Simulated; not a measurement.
BaMg2Sb2 (started from an entry of an open crystallographic database), relaxed with r2SCAN. The symmetry is P-3m1 (No. 164, trigonal); a = 4.790 Å, c = 8.191 Å in the conventional setting, 32.56 Å³ an atom. Around Ba lie 6 Sb at 3.54 Å; around Mg lie 4 Sb at 2.90 Å; around Sb lie 4 Mg at 2.90 Å and 3 Ba at 3.54 Å.

The axes x, y and z are those of this cell:
```yaml
crystal:
  lattice:
    - [4.79042, 0.00000, 0.00000]
    - [-2.39521, 4.14863, 0.00000]
    - [0.00000, 0.00000, 8.19131]
  atoms:
    - { symbol: Ba, position: [0.00000, 0.00000, 0.00000] }
    - { symbol: Mg, position: [0.33333, 0.66667, 0.62311] }
    - { symbol: Mg, position: [0.66667, 0.33333, 0.37689] }
    - { symbol: Sb, position: [0.33333, 0.66667, 0.26924] }
    - { symbol: Sb, position: [0.66667, 0.33333, 0.73076] }
```

Unstrained: PBE gives an indirect gap of 0.875 eV, from Γ to M; the least direct gap is 1.495 eV at Γ. r2SCAN gives an indirect gap of 1.201 eV, from Γ to M; the least direct gap is 1.975 eV at L. With HSE06 the valence top lies at Γ and the conduction bottom at M, 1.369 eV higher; the smallest vertical gap, at Γ, is 2.120 eV. Meshes: PBE 6×6×4, r2SCAN 6×6×4, HSE06 6×6×2. Strains are changes of length per length, and xy shears are angles. After each strain the atoms were relaxed again with r2SCAN in this cell and within any symmetry left, so distortions that break it or need a larger cell weren't tested; points keep the names that they have in the unstrained zone. (Simulation; spin polarisation is off.)

Problem. Estimate what xy shear, engineering strain (angle) +1.53 % does to the gap.

Solution. PBE: the gap goes from 0.875 to 0.794 eV (-0.081 eV); the M points, equivalent before, split by 88 meV, and the conduction bottom lies at those like (1/2, 1/2, 0); with r2SCAN the top three valence levels at Γ, grouped 2+1 from the top over 80 meV, become 1+1+1 over 118 meV. r2SCAN: the gap goes from 1.201 to 1.116 eV (-0.085 eV); the M points, equivalent before, split by 89 meV, and the conduction bottom lies at those like (1/2, 1/2, 0). HSE06: the gap goes from 1.369 to 1.283 eV (-0.086 eV); the M points, equivalent before, split by 93 meV, and the conduction bottom lies at those like (-1/2, -1/2, 0). The r2SCAN energy rises by 0.6 meV an atom.

Problem. Apply epitaxial +5.79 % in the xy plane, free normal strain -3.40 %. How far does the gap move, against the unstrained cell?

Solution. PBE: the gap goes from 0.875 to 0.762 eV (-0.113 eV); with r2SCAN the top three valence levels at Γ, grouped 2+1 from the top over 80 meV, become 1+2 over 161 meV. r2SCAN: the gap goes from 1.201 to 1.044 eV (-0.157 eV). HSE06: the gap goes from 1.369 to 1.231 eV (-0.138 eV). The r2SCAN energy rises by 50.5 meV an atom.

Problem. Apply uniaxial +5.09 % along x, other directions held. How far does the gap move, against the unstrained cell?

Solution. PBE: the gap goes from 0.875 to 0.647 eV (-0.228 eV); the M points, equivalent before, split by 249 meV, and the conduction bottom lies at those like (0, 1/2, 0); with r2SCAN the top three valence levels at Γ, grouped 2+1 from the top over 80 meV, become 1+1+1 over 191 meV. r2SCAN: the gap goes from 1.201 to 0.963 eV (-0.238 eV); the M points, equivalent before, split by 254 meV, and the conduction bottom lies at those like (0, 1/2, 0). HSE06: the gap goes from 1.369 to 1.125 eV (-0.244 eV); the M points, equivalent before, split by 263 meV, and the conduction bottom lies at those like (0, 1/2, 0). The r2SCAN energy rises by 18.4 meV an atom.

No spin-orbit coupling is included; it can move band edges with weight on the heavy atoms by tenths of an eV.

The meshes of the hybrids are coarse, so their gaps aren't converged to the digits shown.

The splittings at Γ are without spin-orbit coupling, which is tenths of an eV in such compounds, regroups them and changes the shifts of the gap.

Wall-clock times with 5 atoms in the input: PBE single point (4 runs), 1.6 to 5.7 s each; r2SCAN single point (4 runs), 4.3 to 11 s each; HSE06 single point (4 runs), 90 s to 2.5 min each. They ran on 4 threads of Intel Xeon 6975P-C (Granite Rapids). Launch command: `dft run input.yaml --threads 4 --pin off --max-ram 4608MiB --backend cpu --events-out ev --progress --plain --runs-dir out`. This isn't a like-for-like benchmark. The hosts were shared, so the times are rough. The program was a development build.
